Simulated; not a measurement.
## Ga2AsP under changes of volume

One of the cells (21.461 Å³/atom); the others are scaled copies at fixed shape and fractional positions:

```
As Ga P
1.0
     1.96511    1.13456    6.41726
    -1.96511    1.13456    6.41726
     0.00000   -2.26911    6.41726
As Ga P
1 2 1
Direct
  0.87507 0.87507 0.87507
  0.49751 0.49751 0.49751
  0.00244 0.00244 0.00244
  0.37498 0.37498 0.37498
```

The cell comes from a database or a generator and needn't be the stable form of this composition.

| Item | Value |
| --- | --- |
| Program | unnamed code |
| Functional | r2SCAN |
| Potentials or basis | built-in PAW |
| Cutoff | 500 eV (not typed: the program's choice for these potentials) |
| k mesh | 8 × 8 × 8 |
| Occupations | fermi-dirac, width 0.05 eV |
| Spin | no spin polarisation |

```tsv
volume (Å³/atom)	energy over the lowest point (meV/atom)	pressure (GPa)	gap on the mesh (eV)	largest force (eV/Å)
20.174	?	?	?	?
20.603	9.31	3.6	1.63	0.050
21.032	2.27	1.7	1.57	0.033
21.461	0.00	0.0	1.46	0.016
21.890	2.02	-1.5	1.33	0.017
22.320	7.87	-2.8	1.19	0.020
22.749	17.15	-4.1	1.04	0.027
```

Problem. What does the run at 20.174 Å³/atom give?

Solution. Energy over the lowest point 21.70 meV/atom; pressure 5.7 GPa; gap on the mesh 1.60 eV; largest force 0.069 eV/Å.

Worked out: A Birch-Murnaghan fit of order 3 (a polynomial in V^(-2/3)) to the other rows has its minimum at 21.47 Å³/atom with B0 = V·E''(V) = 80 GPa and B' = 4.5 at fixed shape and positions, which overstates the stiffness. It gives 21.69 meV/atom at 20.174 Å³/atom, against the run's 21.70, and -dE/dV = 5.7 GPa, against 5.7. A parabola through the other rows of the gap, of slope -1.97 eV per unit of ln V there, extrapolates to 1.69 eV, against the run's 1.60.

Energies are extrapolated to zero smearing.

Caveats: the PAW data sets come from PBE, with cores solved anew for the run's functional, which leaves a small shift of forces and pressure.

A mesh can miss the band edges. Spin-orbit coupling on As, Ga is left out.

Run times: 7 timed runs behind this (r2SCAN single point; inputs of 4 atoms) took 7.6 to 13 s of wall time each (median 8.5 s), on 2 threads of Intel Xeon 6975P-C (Granite Rapids). Launch command: `dft run input.yaml --threads 2 --pin off --max-ram 5632MiB --backend cpu --events-out ev --progress --plain --runs-dir out`. The hosts were shared, so the times are rough. The program was a development build.
